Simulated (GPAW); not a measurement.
Runs of GPAW 26.7.0 on Ge. The structure is hexagonal, space group P6_3/mmc (No. 194). The conventional cell has a = 3.998 Å, b = 3.998 Å, c = 6.599 Å, α = 90.00°, β = 90.00°, γ = 120.00°. Ge (site symmetry 3m) is surrounded by 4 Ge at 2.45 to 2.47 Å. This isn't the form of Ge at room conditions, which is diamond.

```tsv
task	level	potentials or basis	cell	k mesh	cutoff (eV)	smearing	maxiter	band path	band points	response ecut	response k mesh	mesh quality	gap on the mesh (eV)	pressure (GPa)	V0 of scaled cells (Å³/atom)	relaxed volume (Å³/atom)	B0 (GPa)	largest force (eV/Å)
band structure	r2SCAN	GPAW PAW data sets (gpaw-data 1.2.1), pw	as given	6 × 6 × 4	600	fermi-dirac 0.05 eV	150	GMKGALHA,LM,KH	60	-	-	not flagged	0.09	0.0	-	-	-	-
equation of state	PBEsol	PAW data sets generated in the run's folder for this functional, pw	as given	8 × 8 × 4	600	fermi-dirac 0.05 eV	150	-	-	-	-	not flagged	-	-	(a)	-	(d)	-
single point	PBEsol	PAW data sets generated in the run's folder for this functional, pw	as given	8 × 8 × 4	600	fermi-dirac 0.05 eV	150	-	-	-	-	not flagged	0.07	0.3	-	-	-	0.01
band structure	LDA	the program's PAW data sets (release 1.2.1) made for this functional, pw	as given	6 × 6 × 4	600	fermi-dirac 0.05 eV	150	GMKGALHA,LM,KH	60	-	-	not flagged	-	(b)	-	-	-	-
dielectric tensor	LDA	the program's PAW data sets (release 1.2.1) made for this functional, pw	as given	6 × 6 × 4	450	fermi-dirac 0.001 eV	150	-	-	80 eV	15 × 15 × 8	not flagged	0.17	-	-	-	-	-
single point	LDA	the program's PAW data sets (release 1.2.1) made for this functional, pw	as given	6 × 6 × 4	450	fermi-dirac 0.05 eV	120	-	-	-	-	not flagged	0.17	-1.6	-	-	-	-
equation of state	LDA	the program's PAW data sets (release 1.2.1) made for this functional, pw	as given	6 × 6 × 4	600	fermi-dirac 0.05 eV	150	-	-	-	-	not flagged	-	-	(c)	-	70	-
band structure	PBEsol	PAW data sets generated in the run's folder for this functional, pw	as given	6 × 6 × 4	600	fermi-dirac 0.05 eV	150	GMKGALHA,LM,KH	60	-	-	not flagged	-	0.3	-	-	-	-
relaxation of cell and atoms	LDA	the program's PAW data sets (release 1.2.1) made for this functional, pw	relaxed	6 × 6 × 3	600	fermi-dirac 0.05 eV	150	-	-	-	-	not flagged	none	0.0	-	22.31	-	-
G0W0 quasiparticle levels	LDA	the program's PAW data sets (release 1.2.1) made for this functional, pw	as given	4 × 4 × 2	450	fermi-dirac 0.001 eV	150	-	-	150 eV	-	coarse	0.26	-	-	-	-	-
relaxation of cell and atoms	PBEsol	PAW data sets generated in the run's folder for this functional, pw	relaxed	6 × 6 × 3	600	fermi-dirac 0.05 eV	150	-	-	-	-	not flagged	0.16	0.0	-	22.98	-	0.01
```

Alike in all rows: no spin polarisation.

Task: Fill in the values left out.

Result: (a) 22.93; (b) -1.5; (c) 22.31; (d) 68.

Caveats: some runs use coarse meshes; the cell was scaled at fixed shape and fractional positions, which overstates the stiffness of a crystal with free parameters, most of all of layers and chains (some runs); the long-wavelength limit can be off by a per cent or two (some runs); an odd mesh through Γ misses points on the zone boundary, where band edges often lie (some runs); the real-space grid changes only in steps as the cell moves (some runs); the PAW data sets were made with another functional, which shifts forces and pressure a little (some runs); the dielectric constant isn't converged in the k mesh (some runs); the gap is small at this level, which inflates the dielectric constant (some runs).

A k mesh can miss the band edges, and the runs leave out spin-orbit coupling on Ge.

A gap of «none» marks a metal or a gap under the smearing width.

Not every run made on this cell is shown here.

Timing: 11 timed runs behind this (inputs of 4 atoms) took 12 s to 9.9 min of wall time each (median 78 s), on one thread of various Arm Neoverse and Intel Xeon processors. For example: LDA single point, 12 s; LDA cell relaxation, 49 s; PBEsol cell relaxation, 53 s; PBEsol band structure, 78 s; LDA equation of state, 2.5 min; r2SCAN band structure, 4.5 min. Each time covers all that its run computed. The hosts were shared with other jobs.
